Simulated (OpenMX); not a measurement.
The system is TiS.

```
Ti S
1.0
     3.26717    0.00000    0.00000
    -1.63359    2.82945    0.00000
     0.00000    0.00000    3.21706
Ti S
1 1
Direct
  0.66667 0.33333 0.00000
  0.00000 0.00000 0.50000
```

The cell comes from a database or a generator and needn't be the stable form of this composition.

| Property | Result |
| --- | --- |
| Program | OpenMX 3.8.5 |
| Task | single point |
| Functional | PBE |
| Potentials or basis | OpenMX 2013 PBE set, Ti7.0-s3p2d1, S7.0-s2p2d1f1, grid cutoff 350 Ry |
| k mesh | 9 × 9 × 9 |
| Occupations | fermi-dirac, width 0.05 eV |
| Spin | no spin polarisation |

On this cell: pressure 0.4 GPa; largest force 0.005 eV/Å; band gap on the k mesh none (metal or under the smearing width).

The same run follows on a disturbed copy (atoms moved at random, drawn with an rms of 0.05 Å):

```
CELL_PARAMETERS angstrom
3.26717 0.00000 0.00000
-1.63359 2.82945 0.00000
0.00000 0.00000 3.21706
ATOMIC_POSITIONS crystal
Ti 0.66469 0.32228 0.99974
S 0.99691 0.99249 0.49199
```

Task: What does the disturbed cell give?

Result: The energy (extrapolated to zero smearing) moves by +1.6 meV/atom; pressure 0.4 GPa; largest force 0.234 eV/Å; band gap on the k mesh none (metal or under the smearing width).

Forces on the atoms (eV/Å):
```
Ti  -0.103  0.097 -0.186
S    0.097 -0.101  0.182
```

Caveats: the transition metal has a single d function, too few for pressures, volumes and moments; the basis of atomic orbitals isn't converged, which shifts pressures, moduli and gaps.

Timing: two timed runs behind this (PBE single point; inputs of 2 atoms) took 1.7 min of wall time each, on one thread of Arm Neoverse V1. Launch command: `openmx TiS.dat -nt 1 > TiS.std`. The hosts were shared with other jobs.
